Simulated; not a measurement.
# HgBr: the band gap up the ladder of functionals

An exercise on one series of results from a longer session: the logs are not shown, and one member is left open.

The runs shown are made with an electronic-structure code. PAW datasets, plane waves. Spin-unpolarised throughout; all numbers are computed.

## Starting point

The cell was relaxed beforehand with r2SCAN+rVV10.

Space group I4/mmm (No. 139), tetragonal; a = 4.606 Å, c = 11.261 Å in the conventional setting, 29.86 Å³ an atom. Hg has 1 Hg at 2.58 Å and 1 Br at 2.58 Å; Br has 1 Hg at 2.58 Å.

The structure in full:

Space group I4/mmm (No. 139). a = 4.606 Å, b = 4.606 Å, c = 11.261 Å, α = 90.00°, β = 90.00°, γ = 90.00°
| atom | site | symmetry | x | y | z |
| --- | --- | --- | --- | --- | --- |
| Hg | 4e | 4mm | 0.0000 | 0.0000 | 0.1145 |
| Br | 4e | 4mm | 0.0000 | 0.0000 | 0.3440 |

The first run:

Contents of input.yaml:

```yaml
crystal:
  lattice:
    - [-2.3028697699, 2.3028697699, 5.6304532284]
    - [2.3028697699, -2.3028697699, 5.6304532284]
    - [2.3028697699, 2.3028697699, -5.6304532284]
  atoms:
    - { symbol: Hg, position: [0.1144593971, 0.1144593971, 0.0] }
    - { symbol: Hg, position: [0.8855406029, 0.8855406029, 0.0] }
    - { symbol: Br, position: [0.3440044583, 0.3440044583, 0.0] }
    - { symbol: Br, position: [0.6559955417, 0.6559955417, 0.0] }
kpoints:
  mp_grid: { grid: [8, 8, 8] }
  band_path:
    path:
      - [[0.0, 0.0, 0.0], [5.341491727555e-18, -5.341491727555e-18, 0.5], [0.25, 0.25, 0.25], [2.185179407339e-18, 0.5, -2.185179407339e-18], [0.0, 0.0, 0.0], [0.5, 0.5, -0.5], [0.2918207729964, 0.7081792270036, -0.2918207729964]]
      - [[-0.2918207729964, 0.2918207729964, 0.2918207729964], [0.0, 0.0, 0.0]]
      - [[5.341491727555e-18, -5.341491727555e-18, 0.5], [-0.08364154599273, 0.08364154599273, 0.5]]
      - [[0.5, 0.5, -0.08364154599273], [0.5, 0.5, -0.5]]
    npoints: 10
hamiltonian:
  xc: pbe
scf:
  occupations: { method: fermi_dirac, width: 0.02 }
  n_extra_bands: 5
output:
  forces: true
  stress: true
  eigenvalues: true
```

The run is started by

```
$ dft run input.yaml --threads 4 --pin off --max-ram 7372MiB --backend cpu --events-out ev --progress --plain --runs-dir out
```

Among the steps run: PBE bands along the symmetry lines; r2SCAN at the same geometry; HSE06; Single point with PBE+SOC; PBE0; Single point with LDA; Quasiparticle levels, G0W0@PBE.

One table of the session follows, with a row left open; its other results are not shown here.

| level | gap (eV) |
| --- | --- |
| PBE | 1.85 |
| r2SCAN | 2.18 |
| HSE06 | 2.73 |
| PBE+SOC | 1.83 |
| PBE0 | 3.40 |
| LDA | 1.70 |
| G0W0@PBE (356 empty bands) | ? |

Estimate the missing values for G0W0@PBE (356 empty bands).

The run gave: gap (eV): 3.00. In the column «gap (eV)» it lies between HSE06 (2.73) and PBE0 (3.40).

Meshes: PBE 8×8×8, r2SCAN 8×8×8, HSE06 6×6×6, PBE+SOC 8×8×8, PBE0 6×6×6, LDA 8×8×8

What this shows: LDA gives the least gap, 1.70 eV, and PBE0 the largest, 3.40 eV. PBE reaches 62 % of the G0W0@PBE value, and r2SCAN 73 %. PBE0 lies 0.66 eV above HSE06, which differs from it by screening the long-range exchange. G0W0 values are finite-basis, finite-mesh values.

Caveats from the session: Warnings in the runs' records: stress scf threshold loose, stress exchange threshold loose.

Time and hardware: 7 timed runs behind this (inputs of 4 atoms) took 8.8 s to 7.3 min of wall time each (median 50 s), on 4 threads of Arm Neoverse N1. Of these: LDA single point, 8.8 s; PBE band structure, 9 s; r2SCAN single point, 16 s; HSE06 single point, 7.1 min; PBE0 single point, 7.3 min. Each time covers all that its run computed. The hosts were shared with other jobs. The program was a development build.
